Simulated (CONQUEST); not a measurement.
Pb:

```xyz
2
Lattice="3.5002 0.0000 0.0000 0.0000 3.5002 0.0000 0.0000 0.0000 4.9500" Properties=species:S:1:pos:R:3 pbc="T T T"
Pb    0.0000    0.0000    0.0000
Pb    1.7501    1.7501    2.4750
```

| Property | Result |
| --- | --- |
| Program | CONQUEST 1.3 |
| Task | single point |
| Functional | PBE |
| Potentials or basis | PseudoDojo NC PBE, SZP, grid cutoff 120 Ha |
| k mesh | 8 × 8 × 6 |
| Occupations | fermi-dirac, width 0.05 eV |
| Spin | no spin polarisation |

On this cell: pressure 4.1 GPa; largest force zero by symmetry; band gap on the k mesh none (metal or under the smearing width).

The same run follows on a disturbed copy (atoms of the box moved at random, drawn with an rms of 0.05 Å):

```xyz
2
Lattice="3.5002 0.0000 0.0000 0.0000 3.5002 0.0000 0.0000 0.0000 4.9500" Properties=species:S:1:pos:R:3 pbc="T T T"
Pb    0.0318    0.0348    0.0262
Pb    1.7495    1.7555    2.4647
```

What does the disturbed cell give?

The energy (extrapolated to zero smearing) moves by +1.3 meV/atom; pressure 4.2 GPa; largest force 0.120 eV/Å; band gap on the k mesh none (metal or under the smearing width).

Forces on the atoms (eV/Å):
```
Pb  -0.028 -0.027 -0.114
Pb   0.033  0.034  0.111
```

Caveats: the atomic basis is small; the basis of atomic orbitals isn't converged, which shifts pressures, moduli and gaps; the box holds several primitive cells, so bands are folded and the points are those of the box's own zone (some runs); the run breaks the cell's symmetry a little (some runs).

Time and hardware: of two timed runs behind this (PBE single point), the shorter took 12 s of wall time and the longer 24 s, on one thread of AMD EPYC 9R45 (Zen 5) or Intel Xeon Platinum 8375C (Ice Lake). Launch command: `Conquest`. The hosts were shared with other jobs.
